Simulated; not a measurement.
Sn:

```
CELL_PARAMETERS angstrom
-1.89465 1.89465 1.89465
1.89465 -1.89465 1.89465
1.89465 1.89465 -1.89465
ATOMIC_POSITIONS crystal
Sn 0.00000 0.00000 0.00000
```

This isn't the form of Sn at room conditions, which is tetragonal (white tin).

Base run:

- Program: an electronic-structure code
- Functional: r2SCAN
- Potentials or basis: all-electron LAPW, scalar-relativistic
- Cutoff: 171 eV
- Density cutoff: 684 eV
- Basis error allowed: 0.001 eV/atom
- k mesh: 10 × 10 × 10
- Occupations: fermi-dirac, width 0.05 eV
- Spin: no spin polarisation

Its results: pressure -0.7 GPa.

Question: The run is repeated on the same cell with these changes: functional from r2SCAN to LDA. What comes out?

Answer: Pressure -3.4 GPa.

Not every run made on this cell is shown here.

Wall-clock times: LDA band structure, 5.4 s; r2SCAN band structure, 8.4 s. They ran on one thread of AMD EPYC 7R43 (Zen 3). The times give a sense of scale, and aren't a controlled comparison. The hosts were shared, and the program was a development build.
